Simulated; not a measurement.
How much does the functional matter for the cell of Ca$_{2}$InN?

The starting cell is an entry of the Crystallography Open Database (2003):

```xyz
8
Lattice="1.7660 -10.1020 0.0000 1.7660 10.1020 0.0000 0.0000 0.0000 4.9690" Properties=species:S:1:pos:R:3 pbc="T T T"
Ca    1.7660   -5.6822    1.2423
Ca    1.7660    5.6822    3.7268
Ca    1.7660   -2.4257    1.2423
Ca    1.7660    2.4257    3.7268
In    1.7660   -9.3215    1.2423
In    1.7660    9.3215    3.7268
N     1.7660    6.0802    1.2423
N     1.7660   -6.0802    3.7268
```

Atoms and cell were relaxed at zero pressure with plane-wave PAW DFT (one set of PAW datasets, made under PBE, for all functionals; 420 eV; 6×6×5 Γ-centred mesh, fermi-dirac occupations of width 0.100 eV; no spin polarisation, no spin-orbit coupling, no dispersion correction), keeping the symmetry (Cmcm, No. 63).

Q: Which functional gives the smallest cell, and how wide is the spread?

A: The relaxed conventional cells:

| functional | a (Å) | b (Å) | c (Å) | volume (Å³/atom) | formation energy (eV/atom) |
| --- | --- | --- | --- | --- | --- |
| LDA | 3.417 | 19.650 | 4.857 | 20.38 | -0.916 |
| PBEsol | 3.467 | 19.983 | 4.922 | 21.31 | -0.767 |
| PBE | 3.520 | 20.333 | 4.996 | 22.35 | -0.689 |
| the entry | 3.532 | 20.204 | 4.969 | 22.16 | – |

LDA gives the smallest volume and PBE the largest, 9.6 % more, the usual order, since LDA overbinds and PBE's gradient terms loosen the lattice. Against the entry's volume: LDA -8.0 %, PBEsol -3.8 %, PBE +0.8 %; PBE comes nearest. The formation energies span 0.23 eV an atom, lowest under LDA.

Caveats: each relaxation keeps the start's symmetry, so a distorted cell may lie lower; computed cells are at 0 K with fixed nuclei, while the entry holds thermal expansion, often some tenths of a per cent in volume and more in soft crystals; formation energies are at zero smearing against the elements' usual phases under the same functional, gases as free molecules, uncorrected.

Cost: 4 timed runs behind this (inputs of 8 atoms) took 56 to 77 s of wall time each, on 2 threads of Intel Xeon Platinum 8488C (Sapphire Rapids). Launch command: `dft run input.yaml --threads 2 --pin off --max-ram 5632MiB --backend cpu --events-out ev --progress --plain --runs-dir out`. The hosts were shared, and the program was a development build.
